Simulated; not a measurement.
Li₂BeF₄ — coordination and 7Li quadrupole coupling

Cell: a COD entry, ions relaxed with PBE at fixed cell.

Space group R-3:H (No. 148); a = 13.2900, c = 8.9100 Å, γ = 120.00°.

| site | Wyckoff | site symmetry | x | y | z |
| --- | --- | --- | --- | --- | --- |
| Li1 | 18f | 1 | 0.9787 | 0.7849 | 0.5812 |
| Li7 | 18f | 1 | 0.3167 | 0.4593 | 0.5818 |
| Be | 18f | 1 | 0.9848 | 0.7888 | 0.2496 |
| F19 | 18f | 1 | 0.6608 | 0.0096 | 0.5819 |
| F25 | 18f | 1 | 0.1115 | 0.8952 | 0.2521 |
| F31 | 18f | 1 | 0.5916 | 0.1306 | 0.4368 |
| F37 | 18f | 1 | 0.9179 | 0.7914 | 0.3933 |

One atom of each set is listed; the run and its k-mesh use a cell of 42 atoms with edges of 8.23, 8.23, 8.23 Å.

Computed with an electronic-structure code: DFT, PBE, plane waves and PAW, scalar-relativistic, 420 eV cutoff, Γ-centred 3×3×3 k-points, Fermi–Dirac smearing 0.02 eV.

Q(7Li) = -40.10 mb.

Question: Order the Li environments from the weakest to the strongest quadrupole coupling.
A. Li1: 4 F at 1.85–1.89 Å; also 1 F at 2.96 Å
B. Li7: 4 F at 1.85–1.86 Å

Answer: B (0.030 MHz, η = 0.77), A (0.050 MHz, η = 0.97).

With these PAW files V_zz is typically within 2 to 3 % of all-electron values, but misses above 10 % occur on Li.

Cost: the run behind this (42 atoms in its input) took 92 s of wall time on one thread of Arm Neoverse V2. Command: `dft run input.yaml --threads 1 --pin off --max-ram 3072MiB --backend cpu --events-out ev --progress --plain --runs-dir out`. The host was shared, and the program was a development build.
